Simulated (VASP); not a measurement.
Write the native input for VASP 6.6.1 that does the following.

```yaml
Task: single point
Functional: PBEsol
Potentials_or_basis: VASP PAW PBE potentials, release 64 (Hf_pv, Pb_d, O)
Cutoff: 520 eV
k_mesh: 10 × 10 × 10
Occupations: gaussian, width 0.02 eV
Spin: no spin polarisation
Dipole_correction: no
Further_INCAR_settings: ALGO = Normal; EDIFF = 1e-06; NBANDS = 29
```

The structure of HfPbO3 lies in POSCAR:

```
HfPbO3
1.0
    4.1188528954      0.0000000000      0.0000000000
    0.0000000000      4.1188528954      0.0000000000
    0.0000000000      0.0000000000      4.1188528954
Hf Pb O
1 1 3
Direct
    0.5000000000      0.5000000000      0.5000000000
    0.0000000000      0.0000000000      0.0000000000
    0.0000000000      0.5000000000      0.5000000000
    0.5000000000      0.0000000000      0.5000000000
    0.5000000000      0.5000000000      0.0000000000
```

The cell comes from a database or a generator and needn't be the stable form of this composition.

One way to write it, as run:

INCAR

```
PREC = Accurate
ENCUT = 520
EDIFF = 1E-6
ISMEAR = 0
SIGMA = 0.02
LREAL = False
LASPH = True
NELM = 100
ALGO = Normal
ISIF = 2
LWAVE = False
LCHARG = False
GGA = PS
NBANDS = 29
```

KPOINTS

```
Automatic mesh
0
Gamma
  10 10 10
```

Potentials or basis: VASP PAW PBE potentials, release 64 (Hf_pv, Pb_d, O).

The run is started by

```sh
$ cat potpaw_PBE.64/Hf_pv/POTCAR potpaw_PBE.64/Pb_d/POTCAR potpaw_PBE.64/O/POTCAR > POTCAR
$ mpirun -np 1 vasp_std > vasp.out
```

It gave:

```json
{
 "Pressure": "-1.5 GPa",
 "Band gap on the k mesh": "2.39 eV, direct"
}
```

Caveat: the PAW data sets were made with another functional, which shifts forces and pressure a little; spin-orbit coupling is left out, which as a rule narrows the gap of such compounds by several tenths of an eV.

It took 36 s on 1 thread of Intel(R) Xeon(R) 6975P-C (Granite Rapids), on a shared host, peak memory 0.25 GiB.
